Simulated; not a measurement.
## Re$_{3}$W: what symmetry allows forces and stress to be

```xyz
8
Lattice="5.7265 0.0000 0.0000 -2.8632 4.9593 0.0000 0.0000 0.0000 4.5247" Properties=species:S:1:pos:R:3 pbc="T T T"
Re    1.4707    0.6622    3.4387
Re    4.4176    0.9426    3.4387
Re    2.7014    3.3545    3.4387
Re    1.3925    4.2971    1.0860
Re   -1.5544    4.0167    1.0860
Re    0.1619    1.6048    1.0860
W     2.8632    1.6531    1.0752
W     0.0000    3.3062    3.4495
```

Method: DFT PBE, scalar-relativistic, plane waves, PAW.

Settings: cutoff 420 eV, Γ-centred mesh 6×6×8 on the computed 8-atom cell, Gaussian smearing of 0.10 eV; no spin polarisation.

This distorted cell has space group P-3, with 6 operations.

Without a calculation: in which directions can each atom feel a force?

A force must be left unchanged by every operation that keeps its atom in place, so it lies in the space that those operations leave fixed. Atoms that the group maps onto each other feel forces of one size.
```csv
atom,site symmetry,operations at the site,equivalent to atom,allowed force (Cartesian)
Re1,1,1,1,any direction
Re2,1,1,1,any direction
Re3,1,1,1,any direction
Re4,1,1,1,any direction
Re5,1,1,1,any direction
Re6,1,1,1,any direction
W7,3..,3,7,"along (0.00, 0.00, 1.00)"
W8,3..,3,7,"along (0.00, 0.00, 1.00)"
```

That leaves 4 independent force components of 24. A relaxation in this cell that keeps the symmetry moves the atoms in these directions alone.

And the stress tensor?

It must be invariant under the point group, which leaves 2 independent components: yz, xz, xy vanish; xx = yy.

Do the computed values obey this?

Yes. Forces (eV/Å):
```
Re1 -0.095  1.039 -0.675
Re2 -0.852 -0.602 -0.675
Re3  0.947 -0.437 -0.675
Re4  0.095 -1.039  0.675
Re5  0.852  0.602  0.675
Re6 -0.947  0.437  0.675
W7   0.000  0.000  0.811
W8   0.000  0.000 -0.811
```

Stress (GPa, compression positive, xx yy zz yz xz xy): -13.52 -13.52 -4.99 0.00 0.00 0.00. The program imposes the same operations on density, forces and stress, so this confirms the analysis and is no independent test of the calculation.

Spin–orbit coupling is left out, which can shift energies with elements as heavy as these.

Cost: 1 run of about 0.18 core-minutes, on Intel Xeon 6975P-C (Granite Rapids) (shared hosts).